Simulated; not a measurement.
An input for the program (LaS):

Contents of run.py:

```python
import json

import ase.io
import numpy as np
from ase.calculators.calculator import CalculationFailed, Calculator
from ase.stress import full_3x3_to_voigt_6_stress
from ase.units import GPa
from ase.optimize import BFGS
from ase.filters import FrechetCellFilter

import dft as az

class DftCalculator(Calculator):
    implemented_properties = ["energy", "free_energy", "forces", "stress", "magmom"]

    def calculate(self, atoms, properties, system_changes):
        super().calculate(atoms, properties, system_changes)
        structure = atoms.copy()
        structure.set_constraint()
        structure.set_momenta(None)
        structure.set_masses(None)
        outcome = (
            az.Crystal.from_ase(structure)
            .calculation()
            .basis(xc_grid=2)
            .kpoints(6, 6, 6)
            .functional("pbe", dispersion="d3bjatm")
            .pseudopotentials(kind="paw_fr")
            .hubbard("La", "f", u_eff=5.0)
            .spin("noncollinear", soc=True)
            .scf(tolerance=2e-10)
            .forces()
            .stress()
            .run(threads=2)
        )
        if not outcome.report["converged"]:
            raise CalculationFailed("SCF not converged")
        report = outcome.report
        self.results = {
            "free_energy": report["lagrangian_ev"],
            "energy": report["lagrangian_ev"],
            "forces": np.array(report["forces_ev_ang"]),
            "stress": -GPa * full_3x3_to_voigt_6_stress(report["stress_gpa"]),
            "magmom": report["magnetization_mub"],
        }

np.set_printoptions(precision=5, suppress=True, linewidth=110)
atoms = ase.io.read("POSCAR", format="vasp")
atoms.calc = DftCalculator()
BFGS(FrechetCellFilter(atoms)).run(fmax=0.02, steps=30)
print(f"final energy {atoms.get_potential_energy():.6f} eV, volume {atoms.get_volume() / len(atoms):.4f} A^3/atom")
print("stress (GPa)", atoms.get_stress() / GPa)
print("cell (A)", atoms.cell[:], "scaled positions", atoms.get_scaled_positions(wrap=False), sep="\n")
```

File POSCAR:

```
LaS
1.0
    0.0000000000      3.0665873221      3.0665873221
    3.0665873221      0.0000000000      3.0665873221
    3.0665873221      3.0665873221      0.0000000000
La S
1 1
Direct
    0.0000000000      0.0000000000      0.0000000000
    0.5000000000      0.5000000000      0.5000000000
```

Potentials or basis: built-in PAW.

The run is started by

```bash
$ python run.py
```

Q: Does this run start?

A: The run stopped without a result. It printed:

Output:

```text
Traceback (most recent call last):
  File "run.py", line 52, in <module>
  File "run.py", line 35, in calculate
  [frames inside libraries left out]
dft.RefusalError: YAML parse error: `scf.occupations.method` is required: fixed only where the cell keeps a band gap throughout the run, explicit beside scf.occupations.values (under evaluate: without them), else a smearing such as fermi_dirac (scf.occupations.width is optional; its entry in the input reference gives the default)
```

The run behind this (2 atoms in its input) lasted 0.79 s of wall time on 2 threads of Arm Neoverse V1. The host was shared with other jobs. The program was a development build.
